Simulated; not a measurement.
Input, command and steps of a relaxation.

```yaml
crystal:
  lattice:
    - [6.48864, 0.248636, -0.050144]
    - [0.248636, 6.991349, -0.36591]
    - [-0.050144, -0.36591, 6.733173]
  atoms:
    - { symbol: Ba, position: [0.1351662693, 0.4806049989, 0.5946022467] }
    - { symbol: Ba, position: [0.3161677305, 0.2162187245, 0.0743656232] }
    - { symbol: Ba, position: [0.8405552195, 0.857175713, 0.1169986554] }
    - { symbol: Ga, position: [0.7205434348, 0.0505329135, 0.6600328497] }
    - { symbol: Ga, position: [0.6344242919, 0.5195368816, 0.7259765841] }
    - { symbol: Ga, position: [0.3859598297, 0.6807488042, 0.2284434272] }
    - { symbol: Si, position: [0.775044115, 0.333444672, 0.9682174339] }
    - { symbol: Si, position: [0.6815593735, 0.4841755561, 0.3123213003] }
    - { symbol: Si, position: [0.4198075474, 0.7849339435, 0.8503711466] }
  symmetry: { detect: false }
basis:
  ecutwfc: 420
kpoints:
  mp_grid: { grid: [2, 2, 2], shift: [0.5, 0.5, 0.5] }
hamiltonian:
  xc: pbe
scf:
  occupations: { method: gaussian, width: 0.1 }
  lower_state_search: "off"
output:
  forces: true
  stress: true
  eigenvalues: true
relax:
  adjacent_minimum: "off"
  f_tol: 0.04
  max_steps: 70
  cell: { stress_tol: 0.3 }
```

```bash
dft run input.yaml --threads 2 --pin off --max-ram 4096MiB --backend cpu --events-out ev --progress --plain --runs-dir out
```

Theory: DFT PBE, scalar-relativistic, plane waves, PAW.

Of 21 frames 10 are shown, positions in Å and forces in eV/Å; the SCF threshold varies from step to step. Steps run on the plane waves of an earlier cell, with a Pulay correction in the pressure. The basis is chosen afresh for the last frame, the zero of the energies, and can be on the way; energy and pressure step there, also at an unchanged geometry. The mark taken_back stands on steps that the optimiser undid.

```xyz
9
Lattice="6.4886 0.2486 -0.0501 0.2486 6.9913 -0.3659 -0.0501 -0.3659 6.7332" Properties=species:S:1:pos:R:3:forces:R:3 pbc="T T T" step=1 free_energy_over_end_meV_per_atom=279.14 pressure_GPa=-0.74
Ba    0.9667    3.1761    3.8209   -0.2380    0.1950   -0.2040
Ba    2.1015    1.5631    0.4057   -0.2070   -0.4720   -0.2120
Ba    5.6613    6.1590    0.4320    0.6630    0.0330    0.3680
Ga    4.6548    0.2909    4.3895   -0.3290    0.0270    0.1910
Ga    4.2093    3.5244    4.6662   -0.1220    0.0610   -0.9990
Ga    2.6622    4.7717    1.2697   -0.6930    0.9270   -0.5030
Si    5.0633    2.1697    6.3583    1.2370   -0.9940    0.7520
Si    4.5271    3.4402    1.8916    0.4610   -0.4750    0.3570
Si    2.8765    5.2810    5.4174   -0.7710    0.6990    0.2510
9
Lattice="6.6849 0.1415 -0.0480 0.1480 6.7884 -0.4166 -0.0449 -0.4308 6.2112" Properties=species:S:1:pos:R:3:forces:R:3 pbc="T T T" step=3 free_energy_over_end_meV_per_atom=139.80 pressure_GPa=-0.37
Ba    0.7965    3.1211    3.3732   -0.1130    0.0430    0.0520
Ba    2.1990    1.4354    0.3143    0.1770   -0.0480   -0.2080
Ba    5.9628    5.9113    0.4585    0.0300    0.0420   -0.0390
Ga    4.5420    0.0123    4.0383   -0.2420   -0.1110   -0.0300
Ga    4.2275    3.1880    4.2578    0.0700   -0.2750   -0.3080
Ga    2.6904    4.8203    1.1231   -0.1170    0.2930   -0.0270
Si    5.4564    1.8551    5.9143    0.3590    0.0520    0.3070
Si    4.5361    3.2635    1.7173   -0.2110   -0.1320    0.1750
Si    2.8559    5.0544    4.8768    0.0470    0.1350    0.0780
9
Lattice="6.8741 -0.0112 -0.1707 0.0029 6.6332 -0.5123 -0.1634 -0.5218 5.9797" Properties=species:S:1:pos:R:3:forces:R:3 pbc="T T T" step=5 free_energy_over_end_meV_per_atom=88.92 pressure_GPa=0.05
Ba    0.5805    2.9678    3.1276    0.0600   -0.0300   -0.0460
Ba    2.3151    1.3628    0.0819   -0.0260   -0.0590   -0.1940
Ba    6.0393    5.7143    0.2440   -0.0290   -0.0400   -0.0630
Ga    4.3238   -0.3588    3.6993   -0.1340   -0.0780   -0.2450
Ga    4.1910    2.7021    3.9219    0.0530   -0.1290   -0.0050
Ga    2.6408    4.9167    1.1025    0.1080    0.1150    0.0420
Si    5.6128    1.6833    5.7199   -0.0160    0.3370    0.1780
Si    4.4512    3.1492    1.5360    0.0920    0.0150    0.0680
Si    2.8642    4.6784    4.5668   -0.1060   -0.1310    0.2660
9
Lattice="6.9026 0.0701 -0.1723 0.0966 6.4586 -0.7309 -0.1611 -0.7146 6.1579" Properties=species:S:1:pos:R:3:forces:R:3 pbc="T T T" step=8 free_energy_over_end_meV_per_atom=59.01 pressure_GPa=0.07
Ba    0.6941    2.8236    2.9595    0.1120    0.1570   -0.0250
Ba    2.3506    1.4987   -0.2925   -0.0080   -0.0140    0.0630
Ba    6.0748    5.7571    0.0673   -0.0250   -0.0520    0.0880
Ga    4.1560   -0.8594    3.7634    0.2870    0.0120   -0.0950
Ga    4.4411    2.2927    3.9591    0.0620   -0.0450   -0.0300
Ga    2.6226    4.9649    1.0068   -0.2590   -0.0510   -0.0410
Si    5.8093    1.7384    6.0497   -0.1000    0.0580   -0.1670
Si    4.4559    3.1537    1.6087    0.1220   -0.0050    0.0740
Si    2.9778    4.2019    4.7145   -0.1930   -0.0610    0.1310
9
Lattice="6.9537 0.2875 -0.1322 0.3281 6.4869 -0.9063 -0.1258 -0.8908 6.1040" Properties=species:S:1:pos:R:3:forces:R:3 pbc="T T T" step=10 free_energy_over_end_meV_per_atom=39.02 pressure_GPa=0.02
Ba    0.8515    2.9977    2.7864   -0.0490    0.0250    0.0430
Ba    2.4123    1.6397   -0.4602   -0.0220   -0.1170   -0.0380
Ba    6.1953    6.0438    0.0609    0.0610    0.0860    0.1650
Ga    4.3895   -1.1275    3.8957    0.0140    0.0330    0.0210
Ga    4.6440    2.2219    3.7804    0.0240    0.0800   -0.0040
Ga    2.6918    5.0682    0.9655    0.0380    0.0830    0.0250
Si    6.0156    1.7757    5.8522   -0.0960   -0.1480   -0.0070
Si    4.6380    3.2344    1.4832    0.0190   -0.0500   -0.2030
Si    3.1755    4.1116    4.6517    0.0120    0.0080   -0.0020
9
Lattice="7.0485 0.2514 -0.1649 0.2947 6.4290 -1.1911 -0.1488 -1.1667 5.9926" Properties=species:S:1:pos:R:3:forces:R:3 pbc="T T T" step=12 free_energy_over_end_meV_per_atom=18.45 pressure_GPa=0.04
Ba    0.7337    2.9470    2.5871    0.0570   -0.0860   -0.0390
Ba    2.3272    1.5639   -0.7228   -0.0450    0.1350   -0.0940
Ba    6.2648    5.9748    0.0003   -0.0860   -0.0630   -0.0900
Ga    4.6166   -1.3597    4.0293    0.0670   -0.0340   -0.0680
Ga    4.6360    2.0071    3.4361   -0.0280    0.0440    0.0040
Ga    2.7903    5.0170    0.8391    0.1000    0.0030    0.0700
Si    5.9957    1.2746    5.4164   -0.1490   -0.2230    0.0500
Si    4.6255    3.0227    1.1048    0.1290    0.2800    0.1050
Si    3.2378    3.8346    4.4049   -0.0450   -0.0550    0.0600
9
Lattice="6.9836 0.0872 -0.1616 0.1160 6.3894 -1.2771 -0.1320 -1.2428 6.0697" Properties=species:S:1:pos:R:3:forces:R:3 pbc="T T T" step=14 free_energy_over_end_meV_per_atom=4.51 pressure_GPa=-0.09
Ba    0.7325    2.8078    2.4214    0.0320   -0.0330    0.0650
Ba    2.1937    1.5082   -0.9255   -0.0630    0.1790    0.0310
Ba    6.0659    5.6794   -0.0866    0.0910    0.0290   -0.0110
Ga    4.7159   -1.4849    4.1826    0.0000    0.0440   -0.0070
Ga    4.5407    1.9641    3.4845    0.0490    0.0010    0.0720
Ga    2.7460    5.0041    0.8997    0.0670   -0.0940   -0.0570
Si    5.6899    0.8687    5.4539    0.0260   -0.0270    0.0030
Si    4.4717    2.8985    1.1429   -0.0880   -0.0100   -0.0720
Si    3.0405    3.7115    4.5090   -0.1150   -0.0890   -0.0250
9
Lattice="6.8227 0.1256 -0.1514 0.1468 6.4831 -1.3007 -0.1211 -1.2692 6.1052" Properties=species:S:1:pos:R:3:forces:R:3 pbc="T T T" step=17 free_energy_over_end_meV_per_atom=0.59 pressure_GPa=0.05
Ba    0.8146    2.8038    2.3777   -0.0170   -0.0020    0.0000
Ba    2.1221    1.6170   -1.0379    0.0260   -0.0540    0.0480
Ba    6.0198    5.7452   -0.1126    0.0050    0.0370    0.0010
Ga    4.6353   -1.5162    4.2326   -0.0550    0.0010   -0.0020
Ga    4.5021    2.1413    3.5754    0.0240   -0.0040    0.0150
Ga    2.7314    5.0377    0.9133    0.0420   -0.0210   -0.0220
Si    5.5303    0.8626    5.5002   -0.0150   -0.0250    0.0030
Si    4.3381    2.9243    1.1696   -0.0180   -0.0250   -0.0630
Si    2.8989    3.8232    4.5703    0.0090    0.0920    0.0200
9
Lattice="6.7897 0.0997 -0.1340 0.1137 6.5732 -1.2454 -0.1033 -1.2224 6.0791" Properties=species:S:1:pos:R:3:forces:R:3 pbc="T T T" step=19 free_energy_over_end_meV_per_atom=0.81 pressure_GPa=-0.12 taken_back
Ba    0.7933    2.8813    2.3909    0.0200    0.0070    0.0180
Ba    2.1081    1.5884   -1.0383    0.0270   -0.0280    0.0280
Ba    6.0079    5.8048   -0.0785   -0.0030    0.0240   -0.0040
Ga    4.6118   -1.5327    4.1950    0.0400    0.0100    0.0630
Ga    4.4757    2.2746    3.6380   -0.0120   -0.0290   -0.0620
Ga    2.7508    5.1244    0.9904   -0.0190   -0.0730   -0.0790
Si    5.4971    0.9059    5.4993   -0.0550    0.0430   -0.0010
Si    4.2764    2.9296    1.1850   -0.0220    0.0120    0.0170
Si    2.8437    3.9447    4.6180    0.0240    0.0350    0.0200
9
Lattice="6.8031 0.1184 -0.1333 0.1351 6.5428 -1.2903 -0.1021 -1.2638 6.0869" Properties=species:S:1:pos:R:3:forces:R:3 pbc="T T T" step=21 free_energy_over_end_meV_per_atom=0.00 pressure_GPa=0.02
Ba    0.8127    2.8445    2.3833   -0.0060   -0.0050    0.0070
Ba    2.1224    1.6113   -1.0330    0.0130   -0.0050   -0.0160
Ba    6.0113    5.8093   -0.0897   -0.0060   -0.0070    0.0040
Ga    4.6270   -1.5428    4.2270   -0.0130    0.0050    0.0040
Ga    4.4926    2.2145    3.5974    0.0050   -0.0110   -0.0160
Ga    2.7434    5.0567    0.9354    0.0200    0.0090    0.0030
Si    5.5214    0.8700    5.4752   -0.0030    0.0070   -0.0070
Si    4.3161    2.9263    1.1624   -0.0060    0.0030    0.0100
Si    2.8836    3.9012    4.5824   -0.0040    0.0030    0.0120
```

Time: 64 s on 2 threads of Intel(R) Xeon(R) 6975P-C (Granite Rapids), with other jobs on the host, peak memory 0.6 GiB.

The k mesh is coarse.